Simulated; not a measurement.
## A point defect in Ga$_{2}$O$_{3}$

Theory: DFT PBEsol, scalar-relativistic, plane waves, PAW. Run with 420 eV cutoff, 2×2×2 k-mesh, shifted by half a step, Gaussian smearing of 0.01 eV, collinear spin.

Host crystal, relaxed:

```
Ga O
1.0
     6.13871   -1.52366    0.00363
     6.13871    1.52366    0.00363
    -1.38044    0.00000    5.64418
Ga O
4 6
Direct
  0.34127 0.34127 0.68542
  0.65873 0.65873 0.31458
  0.90948 0.90948 0.20460
  0.09052 0.09052 0.79540
  0.50377 0.50377 0.74407
  0.49623 0.49623 0.25593
  0.82678 0.82678 0.43723
  0.17322 0.17322 0.56277
  0.16528 0.16528 0.10959
  0.83472 0.83472 0.89041
```

Supercell of 40 atoms, rows in host cell vectors: 0 -1 -1; -2 1 0; -2 2 -1. Atoms relax at the host's cell, keeping the symmetry that the supercell leaves at the site. The cell is small, so energies carry finite-size errors of tenths of an eV. The host's Kohn–Sham gap is 2.22 eV. Atoms are taken from and returned to the elements' standard states.

The defect is a foreign atom on an O site at (0.504, 0.504, 0.744) of the host cell.

```tsv
charge	E_f at the valence band top (eV)	moment (μB)	largest move (Å)	atoms near the site
0	4.33	1.00	0.13	2 Ga at 1.88 Å, 1 Ga at 1.94 Å
```

Task: Which element is it? Judge by the nearest distance in charge 0 and covalent radii.
A. Cu
B. N
C. Nb
D. Sn
E. Cl

Result: B. The nearest neighbour is Ga at 1.88 Å, and the summed covalent radii with Ga are 2.24 Å for Cl, 2.54 Å for Cu, 1.93 Å for N, 2.86 Å for Nb, 2.61 Å for Sn, so N fits best. Bonds can miss such sums by a tenth of an ångström or more.

Timing: 5 of the runs behind this (inputs of 2 to 40 atoms) took 1.2 s to 4.1 min of wall time each (median 4.8 s), on 4 threads of Arm Neoverse V1 or Intel Xeon at 2.5 GHz (Skylake/Cascade Lake), where recorded. For example: PBEsol single point, 22 s; PBEsol relaxation, 4.1 min. This isn't a like-for-like benchmark. Some machines were shared with other jobs. The program was a development build.
